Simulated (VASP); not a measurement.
Crystal: PtS.

```
Pt S
1.0
     3.49446    0.00000    0.00000
     0.00000    3.49446    0.00000
     0.00000    0.00000    6.11629
Pt S
2 2
Direct
  0.00000 0.50000 0.00000
  0.50000 0.00000 0.50000
  0.00000 0.00000 0.25000
  0.00000 0.00000 0.75000
```

The cell comes from a database or a generator and needn't be the stable form of this composition.

Program: VASP 6.6.1. Alike in all runs: level PBE; potentials or basis VASP PAW PBE potentials, release 64 (Pt, S); no spin polarisation; cell as given; k mesh 8 × 8 × 5; cutoff (eV) 520; smearing gaussian 0.02 eV. Hardware: 1 thread of Intel(R) Xeon(R) Platinum 8488C (Sapphire Rapids), on a shared host.

Q: Order these runs on this cell by their wall time, lowest first.
A. task density of states; k mesh for the DOS 12 × 12 × 8; occupations for the DOS tetrahedron
B. task Born charges and dielectric tensor
C. task electron localisation function

A: C (41 s), A (180 s), B (1100 s).

Caveats: spin-orbit coupling is left out, which moves the levels of the heavy elements (some runs); an odd mesh through Γ misses points on the zone boundary, where band edges often lie (some runs); the gap is small at this level, which inflates the dielectric constant (some runs).
